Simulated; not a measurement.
Ho, hcp: geometry optimisation

Method: DFT, BLYP, plane waves (420 eV) with PAW, scalar-relativistic. The PAW files were generated under PBE, with cores re-solved for the functional.

k-point mesh 10×10×6, Fermi-Dirac smearing 0.05 eV, starting moments 4.00, -4.00 μB. Cell and atoms relax.

Starting structure:

```yaml
crystal:
  lattice:
    - [3.57730, 0.00000, 0.00000]
    - [-1.78865, 3.09803, 0.00000]
    - [0.00000, 0.00000, 5.61580]
  atoms:
    - { symbol: Ho, position: [0.33333, 0.66667, 0.25000] }
    - { symbol: Ho, position: [0.66667, 0.33333, 0.75000] }
```

**Question.** What cell does the relaxation end in?

**Answer.** P6_3/mmc (spin ignored) with a = 3.718 Å, c = 6.026 Å (c/a = 1.621); 36.07 Å³ per atom against 31.12 at the start (15.9 %).

**Question.** How much energy does the relaxation gain?

**Answer.** 58.1 meV per atom.

**Question.** Which magnetic state does it end in?

**Answer.** antiferromagnetic, largest moment 3.48 μB in the atomic sphere; moments 3.48, -3.48 μB.

With an open f shell the SCF can settle in more than one state.

The BLYP relaxation behind this (2 atoms in its input) took 39 s (wall time) on 4 threads (processor not recorded). The program was a development build.
